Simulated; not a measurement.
Runs of the program on TiRh. The structure is cubic, space group Pm-3m (No. 221). The conventional cell has a = 3.115 Å, b = 3.115 Å, c = 3.115 Å, α = 90.00°, β = 90.00°, γ = 90.00°. Rh (site symmetry m-3m) is surrounded by 8 Ti at 2.70 Å. Around Ti (site symmetry m-3m) lie 8 Rh at 2.70 Å. The cell comes from a database or a generator and needn't be the stable form of this composition.

```csv
task,level,spin,cell,k mesh,points for each segment of the path,gap on the mesh (eV),pressure (GPa)
band structure,RPBE,off,as given,9 × 9 × 9,14,none,(a)
band structure,revPBE,off,as given,9 × 9 × 9,14,none,2.0
relaxation of cell and atoms,RPBE,off,relaxed,9 × 9 × 9,-,none,0.0
band structure,PBEsol,"SOC, no magnetisation",as given,7 × 7 × 7,14,none,-8.3
```

Alike in all rows: potentials or basis built-in PAW; cutoff (eV) 420; smearing fermi-dirac 0.05 eV.

Question: Fill in the values left out.

Answer: (a) 3.1.

Caveats: the PAW data sets come from PBE, with cores solved anew for the run's functional, which leaves a small shift of forces and pressure; the plane-wave basis is chosen anew once the cell has moved, so the energies of steps on either side of that aren't comparable (some runs).

A k mesh can miss the band edges, and rows without SOC leave out spin-orbit coupling on Rh.

A gap of «none» marks a metal or a gap under the smearing width.

Wall time of the runs with 2 atoms in the input: RPBE band structure, 2.3 s; revPBE band structure, 2.4 s; RPBE cell relaxation, 6.3 s; PBEsol band structure with spin-orbit coupling, 22 s. They ran on 2 threads of Arm Neoverse N1. This isn't a like-for-like benchmark. The hosts were shared with other jobs. The program was a development build.
